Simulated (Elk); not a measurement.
Ce under changes of volume

One of the cells (29.355 Å³/atom); the others are scaled copies at fixed shape and fractional positions:

```
CELL_PARAMETERS angstrom
-1.94330 1.94330 1.94330
1.94330 -1.94330 1.94330
1.94330 1.94330 -1.94330
ATOMIC_POSITIONS crystal
Ce 0.00000 0.00000 0.00000
```

This isn't the form of Ce at room conditions, which is fcc.

- Program: Elk 11.2.3 (patched build)
- Functional: PBE
- Potentials or basis: APW+lo light
- rgkmax: 7
- k mesh: 10 × 10 × 10
- Occupations: fermi-dirac, width 0.05 eV
- Spin: collinear spin, ferromagnetic start
- Seed fields in the spheres: [1.0] a.u.

```csv
volume (Å³/atom),energy over the lowest point (meV/atom),moment (μB per cell)
27.593,0.00,0.00
28.181,7.33,0.21
28.768,13.95,0.59
29.355,22.42,0.96
29.942,27.48,1.18
30.529,?,?
31.116,37.67,1.41
```

Problem. What does the run at 30.529 Å³/atom give?

Solution. Energy over the lowest point 31.24 meV/atom; moment 1.32 μB per cell.

Worked out: A Birch-Murnaghan fit of order 3 (a polynomial in V^(-2/3)) to the other rows has no minimum within the range. It gives 33.37 meV/atom at 30.529 Å³/atom, against the run's 31.24. A parabola through the other rows of the moment, of slope 0.257 μB per Å³/atom there, gives 1.31 μB, against the run's 1.32.

Energies are extrapolated to zero smearing.

Caveats: the basis is light, so values aren't converged; no other magnetic states were tried; the magnetic or orbital state may not be the lowest; some core charge leaks from the spheres.

Run times: 7 timed runs behind this (PBE equation of state) took 52 s to 2.7 min of wall time each (median 56 s), on 4 threads of Arm Neoverse N1. Launch command: `OMP_NUM_THREADS=4 elk`. The hosts were shared with other jobs.
